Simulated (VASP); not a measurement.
A calculation with VASP 6.6.1 of HgF (ASE script, Cartesian positions):

run.py

```python
from ase.calculators.vasp import Vasp
from ase.dft.bandgap import bandgap
from ase.io import read

atoms = read('HgF.xyz')
calc = Vasp(
    directory='calc',
    xc='pbesol',
    pp='PBE',
    setups='recommended',
    pp_version='54',
    prec='Accurate',
    encut=520,
    ediff=1e-07,
    ismear=0,
    sigma=0.02,
    lreal=False,
    lasph=True,
    nelm=80,
    algo='Normal',
    isif=2,
    lwave=False,
    lcharg=False,
    kpts=[10, 10, 10],
    gamma=True,
    nbands=27,
)
atoms.calc = calc

print('energy (eV):', atoms.get_potential_energy())
print('free energy (eV):', atoms.get_potential_energy(force_consistent=True))
print('forces (eV/A):')
print(atoms.get_forces())
print('stress (eV/A^3, Voigt):', atoms.get_stress())
print('Fermi level (eV):', calc.get_fermi_level())
gap, top, bottom = bandgap(calc)
print('band gap (eV):', gap, 'from (spin, k, band)', top, 'to', bottom)
```

HgF.xyz

```xyz
4
Lattice="-1.8300000000 1.8300000000 5.4500000000 1.8300000000 -1.8300000000 5.4500000000 1.8300000000 1.8300000000 -5.4500000000" Properties=species:S:1:pos:R:3 pbc="T T T"
Hg     0.0000000000      0.0000000000      9.6901000000
Hg     0.0000000000      0.0000000000      1.2099000000
F      0.0000000000      0.0000000000      7.3793000000
F      0.0000000000      0.0000000000      3.5207000000
```

Potentials or basis: VASP PAW PBE potentials, release 54 (Hg, F).

Command:

```sh
$ python run.py
```

Task: Write the same calculation in another form: native input, structure from a POSCAR.

Result: As run:

INCAR

```
SYSTEM = HgF
PREC = Accurate
ENCUT = 520
EDIFF = 1E-7
ISMEAR = 0
SIGMA = 0.02
LREAL = .FALSE.
LASPH = .TRUE.
NELM = 100
ALGO = Fast
ISIF = 2
LWAVE = .FALSE.
LCHARG = .FALSE.
GGA = PS
```

File KPOINTS:

```
regular mesh
0
G
  10 10 10
  0 0 0
```

Contents of POSCAR:

```
HgF
6.0333
   -0.303316592909      0.303316592909      0.903319907845
    0.303316592909     -0.303316592909      0.903319907845
    0.303316592909      0.303316592909     -0.903319907845
Hg F
2 2
Direct
    0.8890000000      0.8890000000      0.0000000000
    0.1110000000      0.1110000000      0.0000000000
    0.6770000000      0.6770000000      0.0000000000
    0.3230000000      0.3230000000      0.0000000000
```

Potentials or basis: VASP PAW PBE potentials, release 54 (Hg, F).

Run with:

```bash
$ cat potpaw_PBE.54/Hg/POTCAR potpaw_PBE.54/F/POTCAR > POTCAR
$ mpirun -np 1 vasp_std > vasp.out
```

Both were run:

|  | ASE script, Cartesian positions | native input, structure from a POSCAR |
| --- | --- | --- |
| Pressure | 0.1 GPa | 0.1 GPa |
| Largest force | 2.700 eV/Å | 2.700 eV/Å |
| Band gap on the k mesh | 1.30 eV, indirect (least direct gap 2.15 eV) | 1.30 eV, indirect (least direct gap 2.15 eV) |

Keys that steer only the numerical path or the files written may differ.

Caveat: the PAW data sets were made with another functional, which shifts forces and pressure a little; spin-orbit coupling is left out, which moves the levels of the heavy elements.

Run times: of two timed runs behind this (PBEsol single point; inputs of 4 atoms), the shorter needed 5.6 min of wall time and the longer 7.5 min, on one MPI rank of Intel Xeon Platinum 8488C (Sapphire Rapids). The hosts were shared with other jobs.
